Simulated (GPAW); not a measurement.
The system is BaSi2.

```
CELL_PARAMETERS angstrom
4.06203 0.00000 0.00000
-2.03101 3.51782 0.00000
0.00000 0.00000 5.40911
ATOMIC_POSITIONS crystal
Ba 0.00000 0.00000 0.00000
Si 0.33333 0.66667 0.43576
Si 0.66667 0.33333 0.56424
```

The cell is a database's computed one.

- Program: GPAW 26.7.0
- Task: relaxation of cell and atoms
- Functional: PBEsol
- Dispersion: D3(BJ)
- Potentials or basis: PAW data sets generated in the run's folder for this functional
- Cutoff: 600 eV
- Basis: pw
- k mesh: 6 × 6 × 4
- Occupations: fermi-dirac, width 0.05 eV
- Spin: no spin polarisation

At the start: pressure -4.1 GPa; volume 25.76 Å³/atom.

Q: How do energy, volume and symmetry change on relaxing?

A: Over 8 steps the energy falls by 36.2 meV/atom and the volume is 23.70 Å³/atom (-8.0 %); space group P-3m1 (No. 164, to 0.05 Å).

Step by step:
| step | energy change (eV) | largest force (eV/Å) | pressure (GPa) | volume (Å³) |
| --- | --- | --- | --- | --- |
| 1 | 0.0000 | 0.1267 | -4.10 | 77.29 |
| 2 | -0.0190 | 0.1276 | -3.69 | 76.57 |
| 3 | -0.0915 | 0.0727 | 1.03 | 70.36 |
| 4 | -0.0946 | 0.0787 | 0.26 | 71.16 |
| 5 | -0.0967 | 0.0741 | 0.04 | 71.36 |
| 6 | -0.1054 | 0.0352 | -0.52 | 71.76 |
| 7 | -0.1080 | 0.0145 | -0.37 | 71.47 |
| 8 | -0.1085 | 0.0066 | -0.09 | 71.11 |

Final structure:
```yaml
crystal:
  lattice:
    - [4.01834, 0.00000, 0.00000]
    - [-2.00917, 3.47998, 0.00000]
    - [0.00000, 0.00000, 5.08511]
  atoms:
    - { symbol: Ba, position: [0.00000, 0.00000, 0.00000] }
    - { symbol: Si, position: [0.33333, 0.66667, 0.44382] }
    - { symbol: Si, position: [0.66667, 0.33333, 0.55618] }
```

Caveat: the real-space grid changes only in steps as the cell moves; pairwise dispersion overbinds metals, which lowers pressure and volume.

Cost: the PBEsol+D3(BJ) cell relaxation behind this (3 atoms in its input) needed 2.3 min of wall time on one thread of Arm Neoverse V1. The host was shared with other jobs, which can slow a run.
